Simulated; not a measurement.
A run of the program is set up as follows.

input.yaml

```yaml
crystal:
  lattice:
    - [0.0, 2.7255, 2.7255]
    - [2.7255, 0.0, 2.7255]
    - [2.7255, 2.7255, 0.0]
  atoms:
    - { symbol: P, position: [0.75, 0.75, 0.75] }
    - { symbol: Al, position: [0.0, 0.0, 0.0] }
kpoints:
  mp_grid: { grid: [8, 8, 8] }
scf:
  occupations: { method: gaussian, width: 0.02 }
hamiltonian:
  xc: pbe
  pseudopotentials: { kind: all_electron, lapw: { basis_error: 0.001 } }
output:
  forces: true
  stress: true
  eigenvalues: true
```

Potentials or basis: all-electron LAPW, scalar-relativistic.

The run is started by

```bash
$ dft run input.yaml --threads 1 --pin off --max-ram 3072MiB --backend cpu --events-out ev --progress --plain --runs-dir out
```

Question: What does it give for the pressure?

Answer: 2.7 GPa.

Question: What does it give for the band gap on the k mesh?

Answer: 1.57 eV, indirect (least direct gap 3.34 eV).

**Measured values to compare with.**

A printed reference work, data compilation reports, for a bulk crystal of AlP at 4.2 K: band gap 2.505 eV (indirect).

Measured gap of AlP: 2.505 eV (indirect; 4.2 K; a printed reference work, data compilation). This calculation gives 1.57 eV (-0.93 eV). The value is that of PBE on a finite k mesh, which can miss the band edges, without temperature or zero-point motion. Semilocal functionals fall short of measured gaps as a rule.

The PBE single point behind this (2 atoms in its input) took 4.1 s (wall time) on one thread of Arm Neoverse V2, with a peak memory of 0.22 GiB. The host was shared, and the program was a development build.
